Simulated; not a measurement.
**CsPbF$_{3}$: pressure coefficient of the gap from its deformation potential**

Level of theory: DFT PBE, scalar-relativistic, plane waves, PAW. Cutoff 420 eV, mesh 6×6×6 in the first runs.

The relaxed cell is Pm-3m with a = 4.905 Å. An equation of state gives B0 = 38.9 GPa at V0 = 23.618 Å³/atom, and gaps on the k mesh of 2.842 eV at 22.899 Å³/atom, 2.962 eV at 23.608 Å³/atom, 3.067 eV at 24.316 Å³/atom.

Question: Predict dE_g/dP at zero pressure, and compare with cells relaxed under pressure.

Answer: A parabola in ln V through the three points has the slope a = dE_g/d ln V = 3.75 eV at V0. Since dP = −B d ln V, dE_g/dP = −a/B = -96.2 meV/GPa. Separate runs under pressure gave gaps (over the zone) of 3.266 eV at -2.94 GPa, 2.962 eV at 0.02 GPa, 2.691 eV at 2.99 GPa, a slope of -97.1 meV/GPa at zero. The two routes agree within 0.9 meV/GPa. Compression narrows this gap. Pressure coefficients of semilocal functionals are as a rule better than their gaps.

Spin-orbit coupling is left out, which matters for the bands of heavy elements.

Symmetry holds off the tilts and polar distortions that many cubic perovskites undergo.

Timing: 19 of the runs behind this (inputs of 5 atoms) took 3.2 to 29 s of wall time each (median 7.6 s), on one thread of Arm Neoverse V1. Of these: PBE single point (7 runs), 3.2 to 4.1 s each; PBE cell relaxation, 10 s. Each time covers all that its run computed. The hosts were shared, and the program was a development build.
